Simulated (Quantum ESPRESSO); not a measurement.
Input of a Quantum ESPRESSO 7.5 run:

Contents of run.py:

```python
import numpy as np
from ase.calculators.espresso import Espresso, EspressoProfile
from ase.io import read

atoms = read('POSCAR')

input_data = {
    'control': {'calculation': 'scf', 'prefix': 'pwscf', 'outdir': './tmp', 'tprnfor': True, 'tstress': True, 'disk_io': 'nowf'},
    'system': {'ecutwfc': 45.0, 'ecutrho': 360.0, 'nbnd': 22, 'occupations': 'smearing', 'smearing': 'fd', 'degauss': 0.00367493},
    'electrons': {'conv_thr': 4e-10, 'electron_maxstep': 120, 'mixing_beta': 0.5},
}
pseudopotentials = {'Ru': 'ru_pbesol_v1.2.uspp.F.UPF', 'Nb': 'nb_pbesol_v1.uspp.F.UPF'}
profile = EspressoProfile(command='mpirun -n 2 pw.x -nk 2', pseudo_dir='pseudo')
dft = Espresso(profile=profile, input_data=input_data, pseudopotentials=pseudopotentials, kpts=(9, 9, 8), koffset=(0, 0, 0))
atoms.calc = dft

print(f'energy {atoms.get_potential_energy():.8f} eV')
print('forces (eV/A)')
print(np.round(atoms.get_forces(), 6))
print('stress (eV/A^3, Voigt)')
print(np.round(atoms.get_stress(), 8))
print(f'Fermi level {dft.get_fermi_level():.4f} eV')
```

Contents of POSCAR:

```
NbRu
1.0
    3.0000000000      0.0000000000      0.0000000000
    0.0000000000      3.0000000000      0.0000000000
    0.0000000000      0.0000000000      3.3800000000
Ru Nb
1 1
Direct
    0.5000000000      0.5000000000      0.5000000000
    0.0000000000      0.0000000000      0.0000000000
```

Potentials or basis: GBRV 1.5 PBEsol.

Command:

```sh
$ OMP_NUM_THREADS=1 python run.py
```

Question: What does it give for the pressure?

Answer: 4.1 GPa.

Question: What does it give for the band gap on the k mesh?

Answer: None (metal or under the smearing width).

Stress tensor (GPa, compression positive):
```
4.77 0.00 0.00
0.00 4.77 0.00
0.00 0.00 2.62
```

The PBEsol single point behind this (2 atoms in its input) took 23 s on 2 MPI ranks of Arm Neoverse N1. The host was shared with other jobs.
